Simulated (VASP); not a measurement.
Set up this calculation in VASP 6.6.1, as the native input.

```
Task                               : band structure
Functional                         : B3LYP
Potentials or basis                : VASP PAW PBE potentials, release 64 (Tl_d, Cl)
Cutoff                             : 520 eV
k mesh                             : 4 × 4 × 4
Occupations                        : fermi-dirac, width 0.05 eV
Spin                               : no spin polarisation
Grid for exact exchange (PRECFOCK) : Fast
Exchange at q = 0                  : truncated
Further INCAR settings             : ALGO = Normal; EDIFF = 1e-06
```

Crystal: TlCl.

```
Tl Cl
1.0
     3.83400    0.00000    0.00000
     0.00000    3.83400    0.00000
     0.00000    0.00000    3.83400
Tl Cl
1 1
Direct
  0.00000 0.00000 0.00000
  0.50000 0.50000 0.50000
```

The input as run:

POSCAR

```
TlCl
1.0
    3.8340000000      0.0000000000      0.0000000000
    0.0000000000      3.8340000000      0.0000000000
    0.0000000000      0.0000000000      3.8340000000
Tl Cl
1 1
Direct
    0.0000000000      0.0000000000      0.0000000000
    0.5000000000      0.5000000000      0.5000000000
```

INCAR.step1

```
PREC = Accurate
ENCUT = 520
EDIFF = 1E-5
ISMEAR = -1
SIGMA = 0.05
LREAL = False
LASPH = True
NELM = 100
ALGO = Normal
ISIF = 2
LWAVE = True
LCHARG = False
GGA = PE
```

INCAR.step2

```
PREC = Accurate
ENCUT = 520
EDIFF = 1E-6
ISMEAR = -1
SIGMA = 0.05
LREAL = False
LASPH = True
NELM = 100
ALGO = Normal
ISIF = 2
LWAVE = False
LCHARG = False
GGA = B3
LHFCALC = True
AEXX = 0.2
AGGAX = 0.72
AGGAC = 0.81
ALDAC = 0.19
PRECFOCK = Fast
HFRCUT = -1
ISTART = 1
```

KPOINTS

```
Automatic mesh
0
Gamma
  4 4 4
```

KPOINTS_OPT

```
path GXMGRX,MR
8
line-mode
reciprocal
 0.0000000000  0.0000000000  0.0000000000  G
 0.0000000000  0.5000000000  0.0000000000  X

 0.0000000000  0.5000000000  0.0000000000  X
 0.5000000000  0.5000000000  0.0000000000  M

 0.5000000000  0.5000000000  0.0000000000  M
 0.0000000000  0.0000000000  0.0000000000  G

 0.0000000000  0.0000000000  0.0000000000  G
 0.5000000000  0.5000000000  0.5000000000  R

 0.5000000000  0.5000000000  0.5000000000  R
 0.0000000000  0.5000000000  0.0000000000  X

 0.5000000000  0.5000000000  0.0000000000  M
 0.5000000000  0.5000000000  0.5000000000  R
```

Potentials or basis: VASP PAW PBE potentials, release 64 (Tl_d, Cl).

Launch:

```console
$ cat potpaw_PBE.64/Tl_d/POTCAR potpaw_PBE.64/Cl/POTCAR > POTCAR
$ cp INCAR.step1 INCAR
$ mpirun -np 1 vasp_std > vasp.out
$ cp INCAR.step2 INCAR
$ mpirun -np 1 vasp_std > vasp.out
```

Results of the run:

The pressure is 2.9 GPa, the band gap on the k mesh is 3.31 eV, direct and the band gap along the path is 3.31 eV, direct.

Caveat: the PAW data sets were made with another functional, which shifts forces and pressure a little; spin-orbit coupling is left out, which as a rule narrows the gap of such compounds by several tenths of an eV.

Run time: 11 min on 1 thread of Intel(R) Xeon(R) Platinum 8259CL CPU @ 2.50GHz (Skylake/Cascade Lake), with other jobs on the host, peak memory 0.2 GiB.
